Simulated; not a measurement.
Input and command of a calculation (plane waves; scalar-relativistic PAW potentials unless the input names others):

```yaml
crystal:
  lattice:
    - [3.9616470306, 0.0, 0.0]
    - [0.0, 3.9616470306, 0.0]
    - [0.0, 0.0, 2.8890906726]
  atoms:
    - { symbol: Al, position: [0.5, 0.0, 0.5] }
    - { symbol: Al, position: [0.0, 0.5, 0.5] }
    - { symbol: Cu, position: [0.0, 0.0, 0.0] }
basis:
  ecutwfc: 420
kpoints:
  mp_grid: { grid: [12, 12, 16] }
hamiltonian:
  xc: pbesol
scf:
  occupations: { method: gaussian, width: 0.15 }
  mixing: { algorithm: anderson, beta: 0.001, ndim: 1 }
  max_iter: 75
output:
  forces: true
  eigenvalues: true
  stress: true
```

```bash
dft run input.yaml --threads 2 --pin off --max-ram 5120MiB --backend cpu --events-out ev --progress --plain --runs-dir out
```

Abridged log:
```
Pseudopotentials: kind: paw
Pseudopotential: Al, paw, valence charge 3, recommended cutoff 420 eV (normal)
Pseudopotential: Cu, paw, valence charge 19, recommended cutoff 420 eV (normal)
Functional definition: PBEsol
Crystal: 3 atoms, lattice volume = 45.343 Å³
Basis set: ecut = 420 eV, 905 PW (Γ), exchange–correlation on 54×54×40 points (8 copies of the dense FFT grid, shifted against one another)
Bands: 17, of which v1, the nominal top of the filled ones, is band 13 counted from 1 (12 counted from 0)
Symmetry: 16 space group operations
Space group: P4/mmm (ITA 123), of the structure as read, at distance tolerance 3.6e-5 Å
k-points: 252 of 2304
Initial density: superposition of atomic densities (neutral atoms: chi_scale 0, normalization atom), corrected by the library's trained network
Initial wavefunctions: pseudopotential atomic-orbital guess
Functional: x = pbesol(κ = 0.804, μ = 0.12345679), c = pbesol(β = 0.046)
SCF iter   1: F=—  HF=-7637.914734 eV  |F-HF|=—  |Δ(HF+E_count)|=         —  Δρ=1.67e-2  dr2=7.90e-2  ethr=1.77e-3  ⟨swp⟩=5.1  Hψ=21722  notcnv=0
SCF iter   2: F=—  HF=-7637.914564 eV  |F-HF|=—  |Δ(HF+E_count)|=   1.70e-4  Δρ=1.68e-2  dr2=7.99e-2  ethr=3.16e-4  ⟨swp⟩=1.0  Hψ=6300  notcnv=0
SCF iter   3: F=—  HF=-7637.914449 eV  |F-HF|=—  |Δ(HF+E_count)|=   1.15e-4  Δρ=1.67e-2  dr2=7.94e-2  ethr=3.16e-4  ⟨swp⟩=1.0  Hψ=4201  notcnv=0
SCF iter   4: F=—  HF=-7637.914338 eV  |F-HF|=—  |Δ(HF+E_count)|=   1.11e-4  Δρ=1.67e-2  dr2=7.88e-2  ethr=3.16e-4  ⟨swp⟩=1.0  Hψ=4201  notcnv=0
SCF iter   5: F=—  HF=-7637.914229 eV  |F-HF|=—  |Δ(HF+E_count)|=   1.10e-4  Δρ=1.66e-2  dr2=7.82e-2  ethr=3.15e-4  ⟨swp⟩=1.0  Hψ=4201  notcnv=0
SCF iter   6: F=—  HF=-7637.914120 eV  |F-HF|=—  |Δ(HF+E_count)|=   1.08e-4  Δρ=1.65e-2  dr2=7.76e-2  ethr=3.13e-4  ⟨swp⟩=1.0  Hψ=4201  notcnv=0
SCF iter   7: F=—  HF=-7637.914013 eV  |F-HF|=—  |Δ(HF+E_count)|=   1.07e-4  Δρ=1.65e-2  dr2=7.70e-2  ethr=3.10e-4  ⟨swp⟩=1.0  Hψ=4201  notcnv=0
SCF iter   8: F=—  HF=-7637.913906 eV  |F-HF|=—  |Δ(HF+E_count)|=   1.07e-4  Δρ=1.64e-2  dr2=7.64e-2  ethr=3.08e-4  ⟨swp⟩=1.0  Hψ=4201  notcnv=0
   ...
SCF iter  30: F=—  HF=-7637.911776 eV  |F-HF|=—  |Δ(HF+E_count)|=   8.79e-5  Δρ=1.51e-2  dr2=6.46e-2  ethr=2.60e-4  ⟨swp⟩=1.0  Hψ=4201  notcnv=0
SCF iter  31: F=—  HF=-7637.911688 eV  |F-HF|=—  |Δ(HF+E_count)|=   8.77e-5  Δρ=1.50e-2  dr2=6.41e-2  ethr=2.58e-4  ⟨swp⟩=1.0  Hψ=4201  notcnv=0
SCF iter  32: F=—  HF=-7637.911670 eV  |F-HF|=—  |Δ(HF+E_count)|=   1.73e-5  Δρ=1.49e-2  dr2=6.36e-2  ethr=4.00e-6  ⟨swp⟩=1.8  Hψ=10854  notcnv=0
Mixer restart at iter 32: flushing history
iteration 32: the SCF's residuals had fallen too slowly under its mixing. It goes on by minimising its free energy, and can end on another state than longer mixing would; under `scf.algorithm: density_mixing` no SCF does so, but by `scf.convergence.dm_fallback`
SCF iter  33: F=—  HF=-7637.918917 eV  |F-HF|=—  |Δ(HF+E_count)|=   7.25e-3  Δρ=1.68e-2  dr2=7.50e-2  ethr=4.00e-6  ⟨swp⟩=3.4  Hψ=37149  notcnv=0
SCF iter  34: F=—  HF=-7637.901070 eV  |F-HF|=—  |Δ(HF+E_count)|=   1.78e-2  Δρ=4.37e-4  dr2=2.61e-4  ethr=4.00e-6  ⟨swp⟩=3.1  Hψ=23186  notcnv=0
SCF iter  35: F=—  HF=-7637.900966 eV  |F-HF|=—  |Δ(HF+E_count)|=   1.03e-4  Δρ=3.05e-5  dr2=2.26e-7  ethr=1.04e-6  ⟨swp⟩=2.6  Hψ=13200  notcnv=0
SCF iter  36: F=-7637.900966 eV  HF=-7637.900966 eV  |F-HF|=3.20e-9  |Δ(HF+E_count)|=   4.12e-8  Δρ=2.13e-6  dr2=1.05e-9  ethr=4.00e-10  ⟨swp⟩=2.8  Hψ=15458  notcnv=0
SCF iter  37: F=-7637.900966 eV  HF=-7637.900966 eV  |F-HF|=3.20e-9  |Δ(HF+E_count)|=  2.73e-12  Δρ=2.13e-6  dr2=1.05e-9  ethr=4.19e-12  ⟨swp⟩=1.3  Hψ=14898  notcnv=0
SCF 1 converged in 37 iterations: F = -7637.900966 eV  dr2 = 1.05e-9
SCF converged after 37 iterations
Free energy (F): -7637.900966 eV
Harris-Foulkes:  -7637.900966 eV  (|F-HF|=3.20e-9)
Internal energy: -7637.891090 eV  (E = F + TS)
E sigma→0 (E₀):  -7637.896028 eV
Entropy (-TS):   -0.009876 eV (-3.292 meV/atom)
Fermi energy:    10.063998 eV
--- Forces (eV/Å), atoms counted from 1 ---
  atom   1  Al     0.00000000     0.00000000     0.00000000
  atom   2  Al     0.00000000     0.00000000     0.00000000
  atom   3  Cu     0.00000000     0.00000000     0.00000000
--- Stress (GPa, compression-positive) ---
        6.956620       0.000000       0.000000
        0.000000       6.956620       0.000000
        0.000000       0.000000       1.993082
  P = ⅓ Tr σ = 5.3021 GPa (53.021 kbar)
```

One setting here is unusual or wrong in general: mixing far too weak (scf.mixing: not typed → {"algorithm": "anderson", "beta": 0.001, "ndim": 1}). For this cell it did little harm to the result: the run converged in 37 SCF iterations (reference: 7) with an energy at zero smearing within 0.01 meV/atom of the reference's, pressure 5.30 GPa, largest force 0.000 eV/Å, no gap on the mesh. A reference run from the same start on usual settings converged with pressure 5.30 GPa, largest force 0.000 eV/Å, no gap on the mesh.

It took 45 s on 2 threads of Arm Neoverse V1, on a shared host, peak memory 0.69 GiB.